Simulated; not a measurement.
Set up this calculation, as the native input.

```yaml
Task: electron localisation function
Functional: PBEsol
Potentials_or_basis: built-in PAW
Cutoff: "420 eV (not typed: the program's choice for these potentials)"
k_mesh: 10 × 10 × 8
Occupations: methfessel-paxton, width 0.2 eV
Spin: collinear spin, random start
Starting_moments: "[0.0, 1.09] μB"
Hubbard_terms: Ni d U = 3 eV, Pt d U = 7 eV
Hubbard_projectors: ortho-atomic (the default)
Double_counting: fll (the default)
```

NiPt:

```
Pt Ni
1.0
     2.68956   -0.00296    0.01115
    -0.00296    2.78158   -0.03899
     0.01472   -0.05149    3.51335
Pt Ni
1 1
Direct
  0.00000 0.00000 0.00000
  0.50000 0.50000 0.50000
```

The cell comes from a database or a generator and needn't be the stable form of this composition.

The cell isn't the ideal one: cell strained at random at fixed volume.

These files were run (other wordings do the same):

input.yaml

```yaml
crystal:
  lattice:
    - [2.689564, -0.00296, 0.011151]
    - [-0.00296, 2.781583, -0.038992]
    - [0.014724, -0.051487, 3.513353]
  atoms:
    - { symbol: Pt, position: [0.0, 0.0, 0.0] }
    - { symbol: Ni, position: [0.5, 0.5, 0.5], spin: 1.09 }
hamiltonian:
  xc: pbesol
  pseudopotentials: { kind: paw }
  hubbard:
    sites:
      - { species: Ni, l: d, u_eff: 3.0 }
      - { species: Pt, l: d, u_eff: 7.0 }
magnetization:
  spin_polarized: true
kpoints:
  mp_grid: { grid: [10, 10, 8] }
scf:
  occupations: { method: methfessel_paxton, width: 0.2 }
output:
  forces: true
  stress: true
  eigenvalues: true
  write_density: true
  write_potential: true
  elf: true
  volumetric_format: npy
```

Potentials or basis: built-in PAW.

The run is started by

```bash
$ dft run input.yaml --threads 2 --pin off --max-ram 5632MiB --backend cpu --events-out ev --progress --plain --runs-dir out
```

Results of the run:

```
Pressure               : 5.5 GPa
Band gap on the k mesh : none (metal or under the smearing width)
Net moment             : 1.23 μB per cell
Absolute moment        : 1.33 μB per cell
Site moments           : Pt +0.19; Ni +1.08 μB
```

Caveat: the magnetic or orbital state may not be the lowest; the PAW data sets come from PBE, with cores solved anew for the run's functional, which leaves a small shift of forces and pressure; the U is typed as a test and isn't derived for this compound.

It took 5.2 min on 2 threads of Arm Neoverse N1 (shared host), peak memory 1.7 GiB.
